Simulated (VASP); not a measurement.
The system is TiAu.

```xyz
2
Lattice="3.2540 0.0000 0.0000 0.0000 3.2540 0.0000 0.0000 0.0000 3.2540" Properties=species:S:1:pos:R:3 pbc="T T T"
Ti    1.6270    1.6270    1.6270
Au    0.0000    0.0000    0.0000
```

Measurements of this composition are mostly on another form, of space group No. 51.

* Program: VASP 6.6.1
* Task: relaxation of cell and atoms
* Functional: PBEsol
* Potentials or basis: VASP PAW PBE potentials, release 64 (Ti_sv, Au)
* Cutoff: 600 eV
* k mesh: 14 × 14 × 14
* Occupations: gaussian, width 0.1 eV
* Spin: no spin polarisation

At the start: pressure -5.1 GPa; volume 17.23 Å³/atom.

How do energy, volume and symmetry change on relaxing?

Over 6 steps the energy falls by 9.6 meV/atom and the volume is 16.64 Å³/atom (-3.4 %); space group Pm-3m (No. 221, to 0.05 Å).

The path:
| step | energy change (eV) | largest force (eV/Å) | pressure (GPa) | volume (Å³) |
| --- | --- | --- | --- | --- |
| 1 | 0.0000 | 0.0000 | -5.08 | 34.46 |
| 2 | 0.0169 | 0.0000 | 8.12 | 31.80 |
| 3 | -0.0191 | 0.0000 | -0.05 | 33.30 |
| 4 | -0.0191 | 0.0000 | 0.06 | 33.28 |
| 5 | -0.0191 | 0.0000 | -0.05 | 33.30 |
| 6 | -0.0191 | 0.0000 | 0.00 | 33.29 |

Final structure:
```
CELL_PARAMETERS angstrom
3.21678 0.00000 0.00000
0.00000 3.21678 0.00000
0.00000 0.00000 3.21678
ATOMIC_POSITIONS crystal
Ti 0.50000 0.50000 0.50000
Au 0.00000 0.00000 0.00000
```

Caveat: the PAW data sets were made with another functional, which shifts forces and pressure a little.

Cost: the PBEsol cell relaxation behind this (2 atoms in its input) took 2.2 min of wall time on one MPI rank of Intel Xeon 6975P-C (Granite Rapids). Command: `mpirun -np 1 vasp_std > vasp.out`. The host was shared, so the time is rough.
